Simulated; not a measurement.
Runs of the program on TiBr2. The structure is trigonal, space group P-3m1 (No. 164). Conventional cell: a = 3.629 Å, b = 3.629 Å, c = 6.492 Å, α = 90.00°, β = 90.00°, γ = 120.00°. Br (site symmetry 3m) has 3 Ti at 2.65 Å as nearest neighbours. Around Ti (site symmetry -3m) lie 6 Br at 2.65 Å.

| task | level | cell | k mesh | smearing | screening (1/Å) | share of exact exchange | points for each segment of the path | mesh quality | gap on the mesh (eV) | pressure (GPa) | largest force (eV/Å) |
| --- | --- | --- | --- | --- | --- | --- | --- | --- | --- | --- | --- |
| single point | HSE06 form with a typed share of exact exchange | as given | 4 × 4 × 2 | fermi-dirac 0.05 eV | 0.2 | 0.25 | - | coarse | none | - | (a) |
| single point | HSE06 form with a typed share of exact exchange | as given | 4 × 4 × 2 | fermi-dirac 0.05 eV | 0.15 | 0.25 | - | coarse | none | - | 0.36 |
| single point | PBEsol | as given | 8 × 8 × 4 | gaussian 0.1 eV | - | - | - | not flagged | none | -4.1 | 0.33 |
| single point | HSE06 form with a typed share of exact exchange | as given | 4 × 4 × 2 | fermi-dirac 0.05 eV | 0.3 | 0.25 | - | coarse | none | - | 0.33 |
| single point | HSE06 form with a typed share of exact exchange | as given | 4 × 4 × 2 | fermi-dirac 0.05 eV | 0.1 | 0.25 | - | coarse | none | - | 0.36 |
| single point | HSE06 form with a typed share of exact exchange | as given | 4 × 4 × 2 | fermi-dirac 0.05 eV | 0.6 | 0.25 | - | coarse | none | - | 0.27 |
| relaxation of cell and atoms | LDA | relaxed | 8 × 8 × 4 | fermi-dirac 0.02 eV | - | - | - | not flagged | none | 0.0 | - |
| band structure | PBEsol | as given | 8 × 8 × 4 | fermi-dirac 0.05 eV | - | - | 14 | not flagged | none | -4.1 | 0.33 |
| single point | HSE06 form with a typed share of exact exchange | as given | 4 × 4 × 2 | fermi-dirac 0.05 eV | 0.4 | 0.25 | - | coarse | none | - | 0.31 |

Alike in all rows: potentials or basis built-in PAW; no spin polarisation; cutoff (eV) 420.

Task: Estimate the missing entries.

Result: (a) 0.35.

Caveats: some runs use coarse meshes; the PAW data sets come from PBE, with cores solved anew for the run's functional, which leaves a small shift of forces and pressure; the cell's inner coordinates are idealised or old, which leaves forces on the atoms (some runs); semilocal functionals often make such compounds metallic where correlation or magnetic order opens a gap, which also shifts bond lengths (some runs); this functional lacks dispersion, which binds the layers, so the pressure and a relaxed spacing across them are unreliable (some runs); the plane-wave basis is chosen anew once the cell has moved, so the energies of steps on either side of that aren't comparable (some runs).

A k mesh can miss the band edges, and the runs leave out spin-orbit coupling on Br.

A gap of «none» marks a metal or a gap under the smearing width.

Not every run made on this cell is shown here.

Run times: 9 timed runs behind this (inputs of 3 atoms) took 1.9 to 19 s of wall time each (median 17 s), on 1 to 2 threads of various Intel Xeon processors. Among them: PBEsol single point, 1.9 s on one thread; PBEsol band structure, 3.3 s on 2 threads; LDA cell relaxation, 15 s on one thread. Launch command of the longest: `dft run input.yaml --threads 2 --pin off --max-ram 5632MiB --backend cpu --events-out ev --progress --plain --runs-dir out`. The times give a sense of scale, and aren't a controlled comparison. The hosts were shared with other jobs. The program was a development build.
